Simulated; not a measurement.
**Could ScCu exist in this structure?**

Plane-wave DFT with scalar-relativistic PAW potentials. The crystal relaxes under PBE to Pm-3m with a = 3.259 Å, 17.30 Å³/atom. No spin polarisation.

```cif
data_structure
_symmetry_space_group_name_H-M 'Pm-3m'
_symmetry_Int_Tables_number 221
_cell_length_a 3.2587
_cell_length_b 3.2587
_cell_length_c 3.2587
_cell_angle_alpha 90.000
_cell_angle_beta 90.000
_cell_angle_gamma 90.000
_cell_volume 34.60
loop_
_atom_site_label
_atom_site_type_symbol
_atom_site_symmetry_multiplicity
_atom_site_Wyckoff_symbol
_atom_site_fract_x
_atom_site_fract_y
_atom_site_fract_z
_atom_site_occupancy
Sc1 Sc 1 b 0.50000 0.50000 0.50000 1
Cu1 Cu 1 a 0.00000 0.00000 0.00000 1
```

Question: Test it against the elements, against displacements at the zone centre and against strain.

Answer:
- Energy over the elements: -0.284 eV/atom (PBE, standard states in the same functional, gases uncorrected)
- Optical modes at Γ: all 3 real, at 198 cm⁻¹ (LDA, no gap at this level, so no LO-TO term)
- Least eigenvalue of the elastic tensor: 55 GPa (LDA, smearing 0.15 eV on a cell relaxed with it; where the run has no gap this value hangs on mesh and smearing)

It passes all three tests. So it is a local minimum against everything tried and bound against the elements. Modes at other wave vectors, other structures and decomposition into other compounds weren't tested here. The modes and the tensor belong to cells relaxed at their own level (15.90 Å³/atom for the tensor), not to the cell shown; modes and shear constants soften as a cell grows, so the larger cell shown may fail a test that the smaller one passes.

Timing: 7 timed runs behind this needed 0.95 s to 1.9 min of wall time each (median 8.8 s), on 1 to 4 threads of Arm Neoverse V1 (where recorded). Of these: PBE cell relaxation (2 atoms), 23 s on one thread; LDA phonon run, 59 s on one thread; LDA elastic-constant run (2 atoms), 1.9 min on one thread. This isn't a like-for-like benchmark. Some hosts were shared, so the times are rough. The program was a development build.
